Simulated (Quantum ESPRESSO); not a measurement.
# Pb (P6_3/mmc) in Quantum ESPRESSO: further runs

Runs on Pb. Level: LDA. Tasks: single point, equation of state.

Program: Quantum ESPRESSO 7.5. These are calculated values, not measurements. Logs are shortened: lines on timing, memory, paths and dates and some standing lists are left out, and cuts for length are marked.

**1. Starting point**

Symmetry: P6_3/mmc, No. 194, hexagonal system. Conventional cell: a = 3.524 Å, b = 3.524 Å, c = 11.495 Å, α = 90.00°, β = 90.00°, γ = 120.00°. Around Pb (site symmetry -6m2) lie 12 Pb at 3.52 Å. Around Pb (site symmetry -3m) lie 12 Pb at 3.52 Å.

This isn't the form of Pb at room conditions, which is fcc.

**2. Single point, LDA, 29.06 Å³/atom**

pw.in reads:

```
&CONTROL
  calculation = 'scf'
  prefix = 'pwscf'
  outdir = './tmp'
  pseudo_dir = './pseudo'
  tstress = .true.
  disk_io = 'nowf'
/
&SYSTEM
  ibrav = 0
  nat = 4
  ntyp = 1
  ecutwfc = 45
  ecutrho = 360
  nbnd = 38
  occupations = 'smearing'
  smearing = 'fd'
  degauss = 0.00367493
/
&ELECTRONS
  conv_thr = 8d-10
  electron_maxstep = 120
  mixing_beta = 0.5
/
ATOMIC_SPECIES
Pb   207.2000 pb_lda_v1.uspp.F.UPF
CELL_PARAMETERS angstrom
   3.4524201150    0.0000000000    0.0000000000
  -1.7262100576    2.9898835242    0.0000000000
   0.0000000000    0.0000000000   11.2605791934
ATOMIC_POSITIONS crystal
Pb     0.6666666667    0.3333333333    0.7500000000
Pb     0.0000000000    0.0000000000    0.5000000000
Pb     0.3333333333    0.6666666667    0.2500000000
Pb     0.0000000000    0.0000000000    0.0000000000
K_POINTS automatic
9 9 3 0 0 0
```

Potentials or basis: GBRV 1.5 LDA.

The run is started by

```
$ OMP_NUM_THREADS=1 mpirun -n 2 pw.x -nk 2 -in pw.in > pw.out
```

pw.out:

```text
This program is part of the open-source Quantum ESPRESSO suite
     for quantum simulation of materials; please cite
[... 13 lines left out ...]
     --------------------
     sticks:   dense  smooth     PW     G-vecs:    dense   smooth      PW
     Sum        1057     517    163                90537    31975    5275

     Using Slab Decomposition

     bravais-lattice index     =            0
     lattice parameter (alat)  =       6.5241  a.u.
     unit-cell volume          =     784.3958 (a.u.)^3
     number of atoms/cell      =            4
     number of atomic types    =            1
     number of electrons       =        56.00
     number of Kohn-Sham states=           38
     kinetic-energy cutoff     =      45.0000  Ry
     charge density cutoff     =     360.0000  Ry
     scf convergence threshold =      8.0E-10
     mixing beta               =       0.5000
     number of iterations used =            8  plain     mixing
     Exchange-correlation= SLA  PZ   NOGX NOGC
                           (   1   1   0   0   0   0   0)

     celldm(1)=   6.524128  celldm(2)=   0.000000  celldm(3)=   0.000000
     celldm(4)=   0.000000  celldm(5)=   0.000000  celldm(6)=   0.000000

     crystal axes: (cart. coord. in units of alat)
               a(1) = (   1.000000   0.000000   0.000000 )
               a(2) = (  -0.500000   0.866025   0.000000 )
               a(3) = (   0.000000   0.000000   3.261648 )

     reciprocal axes: (cart. coord. in units 2 pi/alat)
               b(1) = (  1.000000  0.577350 -0.000000 )
               b(2) = (  0.000000  1.154701  0.000000 )
               b(3) = (  0.000000 -0.000000  0.306593 )

     PseudoPot. # 1 for Pb read from file:
     pb_lda_v1.uspp.F.UPF
     Pseudo is Ultrasoft + core correction, Zval = 14.0
     Generated by new atomic code, or converted to UPF format
     Using radial grid of  899 points,  6 beta functions with:
                l(1) =   0
                l(2) =   0
                l(3) =   1
                l(4) =   1
                l(5) =   2
                l(6) =   2
     Q(r) pseudized with  6 coefficients,  rinner =    1.000   1.000   1.000
                                                       1.000   1.000

     atomic species   valence    mass     pseudopotential
     Pb               14.00   207.20000     Pb( 1.00)

     24 Sym. Ops., with inversion, found (12 have fractional translation)

   Cartesian axes

     site n.     atom                  positions (alat units)
         1        Pb     tau(   1) = (   0.5000000   0.2886751   2.4462360  )
         2        Pb     tau(   2) = (   0.0000000   0.0000000   1.6308240  )
         3        Pb     tau(   3) = (  -0.0000000   0.5773503   0.8154120  )
         4        Pb     tau(   4) = (   0.0000000   0.0000000   0.0000000  )

     number of k points=    24  Fermi-Dirac smearing, width (Ry)=  0.0037
                       cart. coord. in units 2pi/alat
        k(    1) = (   0.0000000   0.0000000   0.0000000), wk =   0.0082305
        k(    2) = (   0.0000000   0.0000000   0.1021978), wk =   0.0164609
        k(    3) = (   0.0000000   0.1283001   0.0000000), wk =   0.0493827
        k(    4) = (   0.0000000   0.1283001   0.1021978), wk =   0.0987654
        k(    5) = (   0.0000000   0.2566001   0.0000000), wk =   0.0493827
        k(    6) = (   0.0000000   0.2566001   0.1021978), wk =   0.0987654
[... 16 lines left out ...]
        k(   23) = (   0.3333333   0.5773503   0.0000000), wk =   0.0164609
        k(   24) = (   0.3333333   0.5773503   0.1021978), wk =   0.0329218

     Dense  grid:    90537 G-vectors     FFT dimensions: (  40,  40, 144)

     Smooth grid:    31975 G-vectors     FFT dimensions: (  27,  27,  96)

     Check: negative core charge=   -0.000002

     Initial potential from superposition of free atoms

     starting charge      55.9928, renormalised to      56.0000

     negative rho (up, down):  6.307E-02 0.000E+00
     Starting wfcs are   36 randomized atomic wfcs +    2 random wfcs

     Self-consistent Calculation

     iteration #  1     ecut=    45.00 Ry     beta= 0.50
     Davidson diagonalization with overlap
     ethr =  1.00E-02,  avg # of iterations =  3.8

     Threshold (ethr) on eigenvalues was too large:
     Diagonalizing with lowered threshold

     Davidson diagonalization with overlap
     c_bands:  2 eigenvalues not converged
     ethr =  1.92E-05,  avg # of iterations =  7.5

     negative rho (up, down):  6.333E-02 0.000E+00

     total energy              =    -656.12041887 Ry
     estimated scf accuracy    <       0.01106431 Ry

     iteration #  2     ecut=    45.00 Ry     beta= 0.50
     Davidson diagonalization with overlap
     ethr =  1.98E-05,  avg # of iterations =  2.2

     negative rho (up, down):  6.395E-02 0.000E+00

     total energy              =    -656.12188325 Ry
     estimated scf accuracy    <       0.00073613 Ry

     iteration #  3     ecut=    45.00 Ry     beta= 0.50
     Davidson diagonalization with overlap
     c_bands:  2 eigenvalues not converged
     ethr =  1.31E-06,  avg # of iterations = 13.0

     negative rho (up, down):  6.430E-02 0.000E+00

     total energy              =    -656.12203404 Ry
     estimated scf accuracy    <       0.00023886 Ry

     iteration #  4     ecut=    45.00 Ry     beta= 0.50
     Davidson diagonalization with overlap
     c_bands:  2 eigenvalues not converged
     c_bands:  4 eigenvalues not converged
     ethr =  4.27E-07,  avg # of iterations = 10.5

     negative rho (up, down):  6.486E-02 0.000E+00

     total energy              =    -656.12210167 Ry
     estimated scf accuracy    <       0.00003176 Ry

     iteration #  5     ecut=    45.00 Ry     beta= 0.50
     Davidson diagonalization with overlap
     c_bands:  1 eigenvalues not converged
     ethr =  5.67E-08,  avg # of iterations =  8.0

     negative rho (up, down):  6.500E-02 0.000E+00

     total energy              =    -656.12211012 Ry
     estimated scf accuracy    <       0.00000030 Ry

     iteration #  6     ecut=    45.00 Ry     beta= 0.50
     Davidson diagonalization with overlap
     ethr =  5.32E-10,  avg # of iterations =  7.4

     negative rho (up, down):  6.503E-02 0.000E+00

     total energy              =    -656.12211057 Ry
     estimated scf accuracy    <       0.00000003 Ry

     iteration #  7     ecut=    45.00 Ry     beta= 0.50
     Davidson diagonalization with overlap
     ethr =  5.08E-11,  avg # of iterations =  5.9

     negative rho (up, down):  6.503E-02 0.000E+00

     End of self-consistent calculation

          k = 0.0000 0.0000 0.0000 (  3927 PWs)   bands (ev):

    -5.4878  -5.4717  -5.4442  -5.4442  -5.4269  -5.4261  -5.4203  -5.4203
    -5.4112  -5.4112  -5.3589  -5.3589  -5.2885  -5.2885  -5.2589  -5.2589
    -5.1866  -5.1866  -5.1264  -5.1264  -0.5270   0.7078   0.7514   3.3341
     7.1605  12.3747  12.3814  17.2861  17.2861  18.1211  18.1211  18.1881
    18.1881  18.6370  18.6405  18.6858  18.6920  19.1868

          k = 0.0000 0.0000 0.1022 (  3976 PWs)   bands (ev):

    -5.4842  -5.4761  -5.4392  -5.4392  -5.4277  -5.4277  -5.4264  -5.4259
    -5.3992  -5.3992  -5.3739  -5.3739  -5.2814  -5.2814  -5.2673  -5.2673
    -5.1678  -5.1678  -5.1387  -5.1387  -0.3875   0.0323   1.6735   2.7299
     8.0593   9.9939  15.0223  17.3952  17.3952  17.7019  17.7033  17.7033
    18.6404  18.6422  18.6457  18.6457  18.6911  18.6922

          k = 0.0000 0.1283 0.0000 (  3968 PWs)   bands (ev):

    -5.4783  -5.4743  -5.4409  -5.4364  -5.4302  -5.4135  -5.4082  -5.3940
    -5.3900  -5.3886  -5.3520  -5.3270  -5.3139  -5.2982  -5.2527  -5.2502
    -5.1998  -5.1893  -5.1514  -5.1233  -0.3070   0.9243   0.9679   3.4971
     7.4212  12.4836  12.4837  15.1824  16.2389  16.3216  16.4582  17.5780
    17.6260  17.7148  18.6448  18.6505  18.6963  18.7011

          k = 0.0000 0.1283 0.1022 (  3961 PWs)   bands (ev):

    -5.4779  -5.4759  -5.4408  -5.4384  -5.4226  -5.4126  -5.4095  -5.3993
    -5.3843  -5.3771  -5.3654  -5.3480  -5.2968  -5.2839  -5.2691  -5.2633
    -5.1834  -5.1671  -5.1607  -5.1360  -0.1673   0.2521   1.8800   2.9150
     8.2890  10.1726  14.9173  15.3828  15.6609  16.5939  16.9886  17.0565
    17.1554  18.1004  18.3465  18.6506  18.6977  19.0375

          k = 0.0000 0.2566 0.0000 (  3982 PWs)   bands (ev):

    -5.5213  -5.4951  -5.4641  -5.4329  -5.4141  -5.3854  -5.3837  -5.3731
    -5.3563  -5.3381  -5.3071  -5.3003  -5.2948  -5.2451  -5.2385  -5.2190
    -5.2073  -5.1963  -5.1925  -5.1162   0.3539   1.5662   1.6104   3.9666
     8.1730  11.8383  12.1991  12.5101  13.9992  14.1116  15.2046  15.2265
    16.5179  16.5639  17.8460  18.6433  18.6687  18.7656

          k = 0.0000 0.2566 0.1022 (  3979 PWs)   bands (ev):

    -5.5180  -5.5061  -5.4524  -5.4293  -5.4107  -5.3854  -5.3841  -5.3741
    -5.3675  -5.3492  -5.3098  -5.3005  -5.2772  -5.2460  -5.2409  -5.2289
    -5.2072  -5.1992  -5.1648  -5.1300   0.4930   0.9084   2.4872   3.4516
     8.9205  10.5151  12.2614  12.8506  13.5962  14.6544  15.3613  15.8194
    15.9976  17.4432  17.6022  18.3352  18.6434  18.6479

          k = 0.0000 0.3849 0.0000 (  4002 PWs)   bands (ev):

    -5.5723  -5.5233  -5.5120  -5.4561  -5.4533  -5.4063  -5.4004  -5.3881
    -5.2976  -5.2924  -5.2921  -5.2716  -5.2533  -5.2123  -5.1771  -5.1526
    -5.1517  -5.1498  -5.1477  -5.1059   1.4330   2.5784   2.6291   4.5803
     9.2039   9.3712  10.2093  10.2442  12.3488  13.9516  14.2155  14.4910
    15.5997  15.6468  16.2597  17.9071  18.2344  18.5940

          k = 0.0000 0.3849 0.1022 (  4008 PWs)   bands (ev):

    -5.5655  -5.5454  -5.4854  -5.4542  -5.4382  -5.4104  -5.4022  -5.3894
    -5.3658  -5.3438  -5.2308  -5.2292  -5.2172  -5.2141  -5.1724  -5.1718
    -5.1653  -5.1578  -5.1388  -5.1180   1.5679   1.9663   3.4107   4.2054
     9.0745   9.4433  10.2211  11.3270  11.5360  12.7095  14.3815  14.8656
    15.6721  16.5615  16.5690  17.4746  18.3794  18.4370

          k = 0.0000 0.5132 0.0000 (  4006 PWs)   bands (ev):

    -5.6045  -5.5500  -5.5383  -5.4859  -5.4729  -5.4228  -5.4204  -5.4161
    -5.3319  -5.2953  -5.2552  -5.2499  -5.2230  -5.1475  -5.1393  -5.1205
    -5.1059  -5.1001  -5.0838  -5.0772   2.7684   3.5802   3.7323   4.6806
     7.6388   8.0020   9.0271  10.2250  10.9867  12.9259  13.6818  15.0894
    15.1070  15.1372  16.1064  17.3812  17.8807  18.0145
[... 75 lines left out ...]
    -5.5046  -5.4941  -5.4586  -5.4353  -5.4292  -5.4091  -5.4062  -5.3802
    -5.3297  -5.3270  -5.2966  -5.2578  -5.2529  -5.2435  -5.2135  -5.1797
    -5.1510  -5.1429  -5.1068  -5.0936   2.0473   3.1303   3.1845   4.8249
     9.5629   9.8894   9.9502  10.1209  10.8446  11.7619  12.5138  13.8999
    14.4524  14.6225  15.4050  15.8189  18.3695  18.7020

          k = 0.2222 0.3849 0.1022 (  4017 PWs)   bands (ev):

    -5.4994  -5.4791  -5.4761  -5.4523  -5.4269  -5.4195  -5.3971  -5.3801
    -5.3209  -5.3110  -5.2851  -5.2619  -5.2521  -5.2432  -5.2243  -5.2001
    -5.1586  -5.1317  -5.0988  -5.0940   2.1777   2.5592   3.8834   4.5431
     9.4093   9.4421  10.1265  10.5499  11.2260  12.0587  13.0131  13.1050
    13.2386  14.0235  16.5414  16.5755  18.6457  18.6460

          k = 0.2222 0.5132 0.0000 (  4013 PWs)   bands (ev):

    -5.5178  -5.4930  -5.4681  -5.4408  -5.4339  -5.4179  -5.3863  -5.3580
    -5.3354  -5.3185  -5.2757  -5.2340  -5.2290  -5.2082  -5.1822  -5.1807
    -5.1645  -5.1382  -5.1034  -5.1021   3.2938   4.0036   4.1297   4.7534
     8.3229   8.6841   9.6482   9.9172  10.8131  10.9664  11.9583  12.0615
    13.6835  13.9531  15.1864  16.2012  18.5045  18.6472

          k = 0.2222 0.5132 0.1022 (  4011 PWs)   bands (ev):

    -5.5157  -5.5071  -5.4580  -5.4489  -5.4246  -5.4173  -5.3883  -5.3548
    -5.3185  -5.3059  -5.2897  -5.2474  -5.2406  -5.2142  -5.1815  -5.1796
    -5.1624  -5.1329  -5.1024  -5.0982   3.3958   3.6765   4.4368   4.6750
     8.4721   8.7649   9.4141   9.5727  10.8202  11.2436  11.8237  12.8589
    12.9474  14.2214  15.2669  15.9263  18.3758  18.6510

          k = 0.3333 0.5774 0.0000 (  3993 PWs)   bands (ev):

    -5.4840  -5.4829  -5.4829  -5.4335  -5.4335  -5.3781  -5.3735  -5.3092
    -5.3092  -5.3032  -5.2472  -5.2472  -5.2430  -5.2430  -5.1993  -5.1993
    -5.1610  -5.1483  -5.1483  -5.1233   4.2157   4.3054   4.3054   4.4936
     8.9232   9.1767   9.1767   9.3807   9.3807  11.0066  11.8097  11.8097
    12.6558  14.0376  14.0376  16.6211  18.6464  18.6466

          k = 0.3333 0.5774 0.1022 (  3987 PWs)   bands (ev):

    -5.5066  -5.5066  -5.4685  -5.4275  -5.3802  -5.3802  -5.3331  -5.3118
    -5.3118  -5.3099  -5.2904  -5.2904  -5.2318  -5.2318  -5.2124  -5.2124
    -5.1515  -5.1326  -5.1301  -5.1301   4.2786   4.3068   4.3068   4.4168
     8.8258   8.8258   9.2723  10.0947  10.0947  10.1821  11.1435  11.1435
    13.7854  14.6389  14.6389  15.5478  18.1605  18.1606

     the Fermi energy is    11.5476 ev

!    total energy              =    -656.12211058 Ry
     estimated scf accuracy    <          3.7E-10 Ry
     smearing contrib. (-TS)   =      -0.00060759 Ry
     internal energy E=F+TS    =    -656.12150299 Ry

     The total energy is F=E-TS. E is the sum of the following terms:
     one-electron contribution =    -115.59191688 Ry
     hartree contribution      =     101.78046300 Ry
     xc contribution           =    -252.55797008 Ry
     ewald contribution        =    -389.75207903 Ry

     convergence has been achieved in   7 iterations

     Computing stress (Cartesian axis) and pressure

     negative rho (up, down):  6.503E-02 0.000E+00
          total   stress  (Ry/bohr**3)                   (kbar)     P=       -4.89
  -0.00004698  -0.00000000   0.00000000           -6.91       -0.00        0.00
  -0.00000000  -0.00004698   0.00000000           -0.00       -6.91        0.00
   0.00000000   0.00000000  -0.00000586            0.00        0.00       -0.86

=------------------------------------------------------------------------------=
   JOB DONE.
=------------------------------------------------------------------------------=
```

Run time: 65 s. Hardware: 2 MPI ranks of Arm Neoverse N1, shared host; peak memory 0.48 GiB.

What came out:

* Free energy: -8926.9961 eV
* Pressure: -0.5 GPa
* Band gap on the k mesh: none (metal or under the smearing width)

**3. Single point, LDA, 29.68 Å³/atom**

pw.in, as its differences from that of step 2:

```diff
@@ -27,5 +27,5 @@
 CELL_PARAMETERS angstrom
-   3.4524201150    0.0000000000    0.0000000000
-  -1.7262100576    2.9898835242    0.0000000000
-   0.0000000000    0.0000000000   11.2605791934
+   3.4767337338    0.0000000000    0.0000000000
+  -1.7383668669    3.0109397357    0.0000000000
+   0.0000000000    0.0000000000   11.3398816597
 ATOMIC_POSITIONS crystal
```

Potentials or basis: GBRV 1.5 LDA.

The run is started by

```
$ OMP_NUM_THREADS=1 mpirun -n 2 pw.x -nk 2 -in pw.in > pw.out
```

Run time: 67 s. Hardware: 2 MPI ranks of Arm Neoverse N1, shared host; peak memory 0.5 GiB.

Results (log left out):

| Property | Result |
| --- | --- |
| Free energy | -8926.9821 eV |
| Pressure | -1.5 GPa |
| Band gap on the k mesh | none (metal or under the smearing width) |

**4. Single point, LDA, 30.30 Å³/atom**

pw.in, as its differences from that of step 3:

```diff
@@ -27,5 +27,5 @@
 CELL_PARAMETERS angstrom
-   3.4767337338    0.0000000000    0.0000000000
-  -1.7383668669    3.0109397357    0.0000000000
-   0.0000000000    0.0000000000   11.3398816597
+   3.5007119655    0.0000000000    0.0000000000
+  -1.7503559828    3.0317054935    0.0000000000
+   0.0000000000    0.0000000000   11.4180902115
 ATOMIC_POSITIONS crystal
```

The run is started by

```
$ OMP_NUM_THREADS=1 mpirun -n 2 pw.x -nk 2 -in pw.in > pw.out
```

Run time: 74 s. Hardware: 2 MPI ranks of Arm Neoverse N1, shared host; peak memory 0.5 GiB.

It converged, with:

| Quantity | Value |
| --- | --- |
| Free energy | -8926.9532 eV |
| Pressure | -2.4 GPa |
| Band gap on the k mesh | none (metal or under the smearing width) |

**5. Single point, LDA, 30.91 Å³/atom**

pw.in, as its differences from that of step 4:

```diff
@@ -27,5 +27,5 @@
 CELL_PARAMETERS angstrom
-   3.5007119655    0.0000000000    0.0000000000
-  -1.7503559828    3.0317054935    0.0000000000
-   0.0000000000    0.0000000000   11.4180902115
+   3.5243661423    0.0000000000    0.0000000000
+  -1.7621830712    3.0521906115    0.0000000000
+   0.0000000000    0.0000000000   11.4952418100
 ATOMIC_POSITIONS crystal
```

The run is started by

```
$ OMP_NUM_THREADS=1 mpirun -n 2 pw.x -nk 2 -in pw.in > pw.out
```

Run time: 64 s. Hardware: 2 MPI ranks of Arm Neoverse N1, shared host; peak memory 0.52 GiB.

Results (log left out):

```
Free energy            : -8926.9109 eV
Pressure               : -3.2 GPa
Band gap on the k mesh : none (metal or under the smearing width)
```

**6. Single point, LDA, 31.53 Å³/atom**

pw.in, as its differences from that of step 5:

```diff
@@ -27,5 +27,5 @@
 CELL_PARAMETERS angstrom
-   3.5243661423    0.0000000000    0.0000000000
-  -1.7621830712    3.0521906115    0.0000000000
-   0.0000000000    0.0000000000   11.4952418100
+   3.5477069956    0.0000000000    0.0000000000
+  -1.7738534979    3.0724043834    0.0000000000
+   0.0000000000    0.0000000000   11.5713714578
 ATOMIC_POSITIONS crystal
```

Potentials or basis: GBRV 1.5 LDA.

The run is started by

```
$ OMP_NUM_THREADS=1 mpirun -n 2 pw.x -nk 2 -in pw.in > pw.out
```

Run time: 65 s. Hardware: 2 MPI ranks of Arm Neoverse N1, shared host; peak memory 0.52 GiB.

The run converged. Its results:

```yaml
Free_energy: -8926.8570 eV
Pressure: -3.9 GPa
Band_gap_on_the_k_mesh: none (metal or under the smearing width)
```

**7. Single point, LDA, 32.15 Å³/atom**

pw.in, as its differences from that of step 6:

```diff
@@ -27,5 +27,5 @@
 CELL_PARAMETERS angstrom
-   3.5477069956    0.0000000000    0.0000000000
-  -1.7738534979    3.0724043834    0.0000000000
-   0.0000000000    0.0000000000   11.5713714578
+   3.5707446996    0.0000000000    0.0000000000
+  -1.7853723498    3.0923556203    0.0000000000
+   0.0000000000    0.0000000000   11.6465123390
 ATOMIC_POSITIONS crystal
```

The run is started by

```
$ OMP_NUM_THREADS=1 mpirun -n 2 pw.x -nk 2 -in pw.in > pw.out
```

It took 75 s on 2 MPI ranks of Arm Neoverse N1, shared host; peak memory 0.54 GiB.

The run converged. Its results:

- Free energy: -8926.7926 eV
- Pressure: -4.6 GPa
- Band gap on the k mesh: none (metal or under the smearing width)

**8. Single point, LDA, 32.77 Å³/atom**

pw.in, as its differences from that of step 7:

```diff
@@ -27,5 +27,5 @@
 CELL_PARAMETERS angstrom
-   3.5707446996    0.0000000000    0.0000000000
-  -1.7853723498    3.0923556203    0.0000000000
-   0.0000000000    0.0000000000   11.6465123390
+   3.5934889096    0.0000000000    0.0000000000
+  -1.7967444549    3.1120526840    0.0000000000
+   0.0000000000    0.0000000000   11.7206959463
 ATOMIC_POSITIONS crystal
```

The run is started by

```
$ OMP_NUM_THREADS=1 mpirun -n 2 pw.x -nk 2 -in pw.in > pw.out
```

It took 80 s on 2 MPI ranks of Arm Neoverse N1, shared host; peak memory 0.54 GiB.

Results (log left out):

- Free energy: -8926.7192 eV
- Pressure: -5.1 GPa
- Band gap on the k mesh: none (metal or under the smearing width)

**9. Equation of state, LDA**

Potentials or basis: GBRV 1.5 LDA.

This step only gathers the single runs of the series.

Results:

```
Equilibrium volume                        : 28.85 Å³/atom (rough: see the caveat)
Bulk modulus at fixed shape and positions : 53 GPa (rough)
```

Energy against volume, from the lowest point:
| volume (Å³/atom) | energy (meV/atom) |
| --- | --- |
| 29.059 | 0.00 |
| 29.677 | 3.51 |
| 30.295 | 10.72 |
| 30.914 | 21.29 |
| 31.532 | 34.76 |
| 32.150 | 50.87 |
| 32.769 | 69.23 |

Caveat: the minimum lies near or beyond the end of the volumes run; the cell was scaled at fixed shape and fractional positions, which overstates the stiffness of a crystal with free parameters, most of all of layers and chains. Spin-orbit coupling is left out, which matters for the levels of Pb.
